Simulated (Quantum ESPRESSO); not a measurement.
# K2S: dielectric tensor and Born charges under several settings

```
K S
1.0
     0.00000    3.70694    3.70694
     3.70694    0.00000    3.70694
     3.70694    3.70694    0.00000
K S
2 1
Cartesian
  1.8535 1.8535 1.8535
  5.5604 5.5604 5.5604
  0.0000 0.0000 0.0000
```

The cell is a database's computed one.

All runs used Quantum ESPRESSO 7.5; k mesh 4 × 4 × 4, shifted; given cell; no spin polarisation; occupations smeared at first, fixed for the response.

```csv
level,potentials,cutoff (eV),pressure (GPa),ε∞ (diagonal),Born charge of atom 1 (e)
LDA,PseudoDojo 0.4.1 SR LDA standard,980,?,?,?
PBE,PseudoDojo 0.4.1 SR PBE standard,1007,0.4,3.10,0.97
PBEsol,PseudoDojo 0.4.1 SR PBEsol standard,1007,-0.6,3.15,0.97
WC,PseudoDojo 0.4.1 SR PBE standard,1007,-0.5,3.14,0.98
BLYP,PseudoDojo 0.4.1 SR PBE standard,1007,1.2,3.05,0.97
AM05,PseudoDojo 0.4.1 SR PBE standard,1007,0.0,3.08,0.98
```

Problem. What stands in the row left open?

Solution. Pressure -1.8 GPa; ε∞ 3.22; Born charge of atom 1 0.97 e.

Caveats: the potentials were made for another functional, which shifts forces and pressure (some runs).

Time and hardware: 6 timed runs behind this (inputs of 3 atoms) needed 3 to 6.2 min of wall time each (median 5.5 min), on one thread of Intel Xeon Platinum 8375C (Ice Lake). The hosts were shared with other jobs, which can slow a run.
